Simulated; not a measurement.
# SrTiO$_{3}$: symmetry broken, then relaxed

Level of theory: DFT PBE+U, scalar-relativistic, plane waves, PAW. The runs took a 420 eV cutoff, a Γ-centred 6×6×6 mesh and Gaussian smearing (0.05 eV). U_eff on d shells: Ti 4 eV. No spin polarisation. Energies are free energies at this smearing, counted from the undisturbed cell; pressure is positive in compression.

The undisturbed cell (relaxed at this level; it needn't be the usual structure):

```yaml
crystal:
  lattice:
    - [3.94710, 0.00000, 0.00000]
    - [0.00000, 3.94710, 0.00000]
    - [0.00000, 0.00000, 3.94710]
  atoms:
    - { symbol: Sr, position: [0.00000, 0.00000, 0.00000] }
    - { symbol: Ti, position: [0.50000, 0.50000, 0.50000] }
    - { symbol: O, position: [0.00000, 0.50000, 0.50000] }
    - { symbol: O, position: [0.50000, 0.00000, 0.50000] }
    - { symbol: O, position: [0.50000, 0.50000, 0.00000] }
```

The atoms are displaced (Å, in the unstrained cell):

```tsv
atom	ux	uy	uz
Sr1	-0.002	0.000	-0.007
Ti2	0.007	0.003	-0.019
O3	0.007	0.007	0.002
O4	-0.010	-0.012	0.009
O5	-0.002	0.002	0.014
```

The cell is strained by (-0.0065, 0.0054, 0.0011, -0.0105, 0.0104, 0.0459) (xx, yy, zz, yz, xz, xy; engineering shear). The atoms are then relaxed in that fixed cell.

Problem. How much of the energy do the atoms recover?

Solution. The disturbance cost 11.1 meV/atom, and 10.2 meV/atom remain in the strained cell. The final space group reads P1 (tolerance 0.05 Å).

Final structure:

```yaml
crystal:
  lattice:
    - [3.92156, 0.09049, 0.02049]
    - [0.09049, 3.96824, -0.02070]
    - [0.02049, -0.02070, 3.95151]
  atoms:
    - { symbol: Sr, position: [0.00748, 0.01249, 0.99835] }
    - { symbol: Ti, position: [0.50561, 0.51091, 0.49847] }
    - { symbol: O, position: [0.99672, 0.49105, 0.50151] }
    - { symbol: O, position: [0.49552, 0.99287, 0.50076] }
    - { symbol: O, position: [0.49467, 0.49268, 0.00091] }
```

The relaxation, step by step (energy from the first step):

| step | ΔE (meV/atom) | largest force component (eV/Å) | pressure (GPa) |
| --- | --- | --- | --- |
| 1 | 0.0 | 0.147 | n/a |
| 2 | -0.2 | 0.083 | n/a |
| 3 | -0.6 | 0.055 | n/a |
| 4 | 34.4 | 1.663 | n/a |
| 5 | -0.9 | 0.006 | n/a |
| 6 | -0.9 | 0.007 | n/a |

Frames along the relaxation (Å, eV/Å):

```xyz
5
Lattice="3.922 0.090 0.020 0.090 3.968 -0.021 0.020 -0.021 3.952" Properties=species:S:1:pos:R:3:forces:R:3 pbc="T T T" step=1
Sr   -0.002    0.000   -0.007    0.039   -0.017   -0.025
Ti    2.023    2.022    1.957   -0.042    0.029    0.040
O     0.062    1.981    1.968   -0.126   -0.085    0.049
O     1.961    0.023    1.996    0.068    0.147    0.019
O     2.004    2.031    0.013    0.061   -0.074   -0.084
5
Lattice="3.922 0.090 0.020 0.090 3.968 -0.021 0.020 -0.021 3.952" Properties=species:S:1:pos:R:3:forces:R:3 pbc="T T T" step=2
Sr    0.016   -0.009   -0.014   -0.081    0.083    0.002
Ti    2.012    2.031    1.957    0.069   -0.063    0.012
O     0.050    1.976    1.974    0.056    0.001    0.019
O     1.965    0.034    1.997   -0.017   -0.033   -0.001
O     2.006    2.025    0.012   -0.027    0.012   -0.032
5
Lattice="3.922 0.090 0.020 0.090 3.968 -0.021 0.020 -0.021 3.952" Properties=species:S:1:pos:R:3:forces:R:3 pbc="T T T" step=3
Sr    0.026    0.016   -0.011   -0.049    0.055    0.000
Ti    2.027    2.045    1.961    0.040   -0.019    0.010
O     0.044    1.959    1.973    0.038   -0.001    0.014
O     1.957    0.022    1.995   -0.009   -0.034   -0.001
O     1.995    2.015    0.009   -0.020    0.000   -0.023
5
Lattice="3.922 0.090 0.020 0.090 3.968 -0.021 0.020 -0.021 3.952" Properties=species:S:1:pos:R:3:forces:R:3 pbc="T T T" step=4
Sr    0.111    0.191    0.005   -0.049   -0.270   -0.022
Ti    2.127    2.159    1.988   -1.141   -1.664   -0.064
O    -0.005    1.834    1.967    0.814    0.249   -0.005
O     1.898   -0.062    1.977    0.114    1.451   -0.008
O     1.917    1.935   -0.009    0.263    0.234    0.100
5
Lattice="3.922 0.090 0.020 0.090 3.968 -0.021 0.020 -0.021 3.952" Properties=species:S:1:pos:R:3:forces:R:3 pbc="T T T" step=5
Sr    0.029    0.045   -0.007    0.001    0.006    0.000
Ti    2.038    2.060    1.968   -0.003    0.003    0.002
O     0.042    1.941    1.972    0.003   -0.001    0.000
O     1.954    0.009    1.990    0.000   -0.005    0.000
O     1.986    2.002    0.004   -0.001   -0.002   -0.001
5
Lattice="3.922 0.090 0.020 0.090 3.968 -0.021 0.020 -0.021 3.952" Properties=species:S:1:pos:R:3:forces:R:3 pbc="T T T" step=6
Sr    0.030    0.050   -0.007    0.005   -0.003    0.000
Ti    2.039    2.063    1.970   -0.007    0.002    0.000
O     0.042    1.938    1.971    0.000    0.000   -0.002
O     1.953    0.006    1.989    0.000    0.003    0.000
O     1.984    2.000    0.004    0.001   -0.002    0.001
```

Symmetry holds off the tilts and polar distortions that many cubic perovskites undergo.

Wall-clock times with 5 atoms in the input, where recorded: PBE+U single point (2 runs), 3.7 to 6.4 s each on 1 to 2 threads; PBE+U relaxation, 32 s on 2 threads. They ran on Intel Xeon 6975P-C (Granite Rapids) or Intel Xeon Platinum 8488C (Sapphire Rapids). Launch command of the longest: `dft run input.yaml --threads 2 --pin off --max-ram 5120MiB --backend cpu --events-out ev --progress --plain --runs-dir out`. This isn't a like-for-like benchmark. The hosts were shared, and the program was a development build.
